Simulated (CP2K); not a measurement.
Crystal: K.

```
K
1.0
     4.79683    0.00000    0.00000
     2.39842    4.15418    0.00000
     2.39842    1.38473    3.91660
K
1
Direct
  0.00000 0.00000 0.00000
```

This isn't the form of K at room conditions, which is bcc.

* Program: CP2K 2026.2
* Task: single point
* Functional: PBE
* Potentials or basis: POTENTIAL_UZH K GTH-PBE-q9; TZVP-MOLOPT-PBE-GTH basis
* Density cutoff: 6123 eV
* k mesh: 7 × 7 × 7
* Occupations: fermi-dirac, width 0.05 eV
* Spin: no spin polarisation

On this cell: pressure -0.2 GPa; band gap on the k mesh none (metal or under the smearing width).

The same run follows on a disturbed copy (cell strained at random at fixed volume):

```xyz
1
Lattice="4.7771 0.0000 0.0000 2.3102 4.1082 0.0000 2.5739 1.3146 3.9767" Properties=species:S:1:pos:R:3 pbc="T T T"
K    -0.0036    0.0168    0.0105
```

Problem. What does the disturbed cell give?

Solution. The energy (extrapolated to zero smearing) moves by +2.0 meV/atom; pressure -0.2 GPa; band gap on the k mesh none (metal or under the smearing width).

Stress tensor (GPa, compression positive):
```
-0.16  0.02 -0.09
 0.02 -0.14  0.03
-0.09  0.03 -0.28
```

Caveats: the basis of atomic orbitals isn't converged, which shifts pressures, moduli and gaps.

Cost: of two timed runs behind this (PBE single point), the shorter needed 21 s of wall time and the longer 28 s, on one thread of Arm Neoverse V1. Launch command: `OMP_NUM_THREADS=1 cp2k.psmp -i k_scf.inp -o k_scf.out`. The hosts were shared with other jobs.
